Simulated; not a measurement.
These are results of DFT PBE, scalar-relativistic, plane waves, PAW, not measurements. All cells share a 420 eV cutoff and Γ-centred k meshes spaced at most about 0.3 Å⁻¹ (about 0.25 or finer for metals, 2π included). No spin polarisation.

Temperature and zero-point effects are left out.

Two forms of Zr2Zn2N3 were relaxed alike.

A.

Space group P4mm (No. 99). a = 4.350 Å, b = 4.350 Å, c = 6.072 Å, α = 90.00°, β = 90.00°, γ = 90.00°
```csv
atom,site,symmetry,x,y,z
Zr,2c,2mm.,0.0000,0.5000,0.6853
Zn,2c,2mm.,0.0000,0.5000,0.1743
N,1b,4mm,0.5000,0.5000,0.5310
N,1b,4mm,0.5000,0.5000,0.7742
N,1a,4mm,0.0000,0.0000,0.6834
```

B.

Space group R-3m:H (No. 166). a = 4.949 Å, b = 4.949 Å, c = 12.205 Å, α = 90.00°, β = 90.00°, γ = 120.00°
```json
{"atom": "Zr", "site": "3b", "symmetry": "-3m", "x": "0.3333", "y": "0.6667", "z": "0.1667"}
{"atom": "Zr", "site": "3a", "symmetry": "-3m", "x": "0.0000", "y": "0.0000", "z": "0.0000"}
{"atom": "Zn", "site": "6c", "symmetry": "3m", "x": "0.0000", "y": "0.0000", "z": "0.2813"}
{"atom": "N", "site": "9d", "symmetry": ".2/m", "x": "0.8333", "y": "0.6667", "z": "0.1667"}
```

Question: Which form is favoured at zero pressure, and by what margin per atom?

Answer: A is lower, by 0.36 eV/atom. A has space group P4mm (No. 99), 16.4 Å³/atom and no gap on its mesh; B has space group R-3m (No. 166), 12.3 Å³/atom and no gap. Counting N atoms around Zn and Zr (those within 1.25 times the shortest such distance or 1.15 times the sum of covalent radii; a plus sign parts nearer from farther groups; the shortest distance is added where it is long for a bond), A has Zr 6, Zn 4+4 from 3.1 Å and B has Zr 6, Zn 3. A holds N–N pairs (shortest 1.48 Å); in B the shortest N–N distance is 2.47 Å. The lower one is the more open, so pressure narrows the difference. In A, Zr has 6 N at 2.17–2.37 Å, 2 Zn at 2.97–3.10 Å and 4 Zr at 3.08 Å; Zn has 2 Zr at 2.97–3.10 Å, 2 N at 3.07 Å, 4 Zn at 3.08 Å and 2 N at 3.26 Å; around N on its first site lie 1 N at 1.48 Å, 4 Zr at 2.37 Å and 4 Zn at 3.07 Å; 2 more sites not described. In B, around Zr on its first site lie 6 N at 2.47 Å, 2 Zn at 2.67 Å and 6 Zn at 3.18 Å; Zn has 3 N at 2.00 Å, 1 Zr at 2.67 Å, 3 Zr at 2.93 Å, 3 Zn at 3.13 Å and 3 Zr at 3.18 Å; N has 2 Zn at 2.00 Å, 4 N at 2.47 Å and 4 Zr at 2.47–2.49 Å; 1 more site not described. Both come from invented guesses. The lowest form computed isn't among them: it has space group P-3m1 (No. 164), 12.9 Å³/atom, is reached from a Materials Project cell and lies 0.43 eV/atom below the best shown.

A magnetic state wasn't ruled out in cells without spin, among them P4mm, R-3m. Cells relaxed within their symmetry can be saddle points. Some types were kept out of the candidates beforehand, so the set may lack a known form.
